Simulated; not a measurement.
Input and command of a calculation (plane waves; scalar-relativistic PAW potentials unless the input names others):

```yaml
crystal:
  lattice:
    - [2.0216297624, 1.1671884875, 6.0118137305]
    - [-2.0216297624, 1.1671884875, 6.0118137305]
    - [0.0, -2.3343769751, 6.0118137305]
  atoms:
    - { symbol: Na, position: [0.2529281069, 0.2529281069, 0.2529281069] }
    - { symbol: Na, position: [0.7449632346, 0.7449632346, 0.7449632346] }
    - { symbol: Br, position: [0.4995563213, 0.4995563213, 0.4995563213] }
    - { symbol: Cl, position: [0.0025523372, 0.0025523372, 0.0025523372] }
basis:
  ecutwfc: 420
kpoints:
  mp_grid: { grid: [9, 9, 9] }
hamiltonian:
  xc: pbesol
scf:
  occupations: { method: gaussian, width: 0.02 }
  conv_thr: 0.3
  max_iter: 75
output:
  forces: true
  eigenvalues: true
  stress: true
```

```bash
dft run input.yaml --threads 1 --pin off --max-ram 1331MiB --backend cpu --events-out ev --progress --plain --runs-dir out
```

What will the program do with this input?

The program refuses it, because of a keyword of another program (scf.conv_thr: not typed → 0.3). Without that key it is accepted.

Abridged log:
```
Error: YAML parse error: error: line 19 column 3: unknown field `conv_thr`, expected one of max_iter, algorithm, n_extra_bands, self_checks, convergence, lower_state_search, omitted_lower_state_checks, lower_solution_reach, mixing, occupations, eigensolver, initial_density, exx
  --> <input>:19:3
   |
17 | scf:
18 |   occupations: { method: gaussian, width: 0.02 }
19 |   conv_thr: 0.3
   |   ^ unknown field `conv_thr`, expected one of max_iter, algorithm, n_extra_bands, self_checks, convergence, lower_state_search, omitted_lower_state_checks, lower_solution_reach, mixing, occupations, eigensolver, initial_density, exx
20 |   max_iter: 75
21 | output:
   |
```